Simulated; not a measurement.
# Na2Cl: single point with PBE

Na2Cl:

```
Cl Na
1.0
     3.21579   -6.63187    0.00000
     3.21579    6.63187    0.00000
     0.00000    0.00000    4.02738
Cl Na
2 4
Direct
  0.85068 0.17063 0.99640
  0.16783 0.83770 0.00202
  0.30203 0.69829 0.49342
  0.69975 0.30644 0.50567
  0.99832 0.99143 0.50041
  0.50887 0.50077 0.99859
```

The cell comes from a database or a generator and needn't be the stable form of this composition.

The cell isn't the ideal one: atoms moved at random, drawn with an rms of 0.05 Å.

```yaml
Program: an electronic-structure code
Task: single point
Functional: PBE
Potentials_or_basis: built-in PAW
Cutoff: "420 eV (not typed: the program's choice for these potentials)"
k_mesh: 5 × 5 × 7
Occupations: fermi-dirac, width 0.05 eV
Spin: no spin polarisation
```

```
Pressure               : 0.2 GPa
Largest force          : 0.184 eV/Å
Band gap on the k mesh : none (metal or under the smearing width)
```

Forces on the atoms (eV/Å):
```
Cl   0.005 -0.103  0.040
Cl   0.025  0.175 -0.050
Na  -0.017 -0.084  0.047
Na  -0.010 -0.115 -0.040
Na   0.022  0.048 -0.003
Na  -0.024  0.079  0.007
```

Stress tensor (GPa, compression positive):
```
 0.29  0.00  0.00
 0.00  0.17 -0.07
 0.00 -0.07  0.08
```

Levels at points of the mesh, in eV from the Fermi level:
```
           k point  band 23  band 24  band 25  band 26  band 27  band 28
(0.00, 0.00, 0.00)    -4.51    -4.40    -2.13     0.87     1.84     2.27
```

Run time: 31 s on 2 threads of Intel(R) Xeon(R) Processor @ 2.50GHz (Skylake/Cascade Lake) (shared host), peak memory 0.63 GiB.
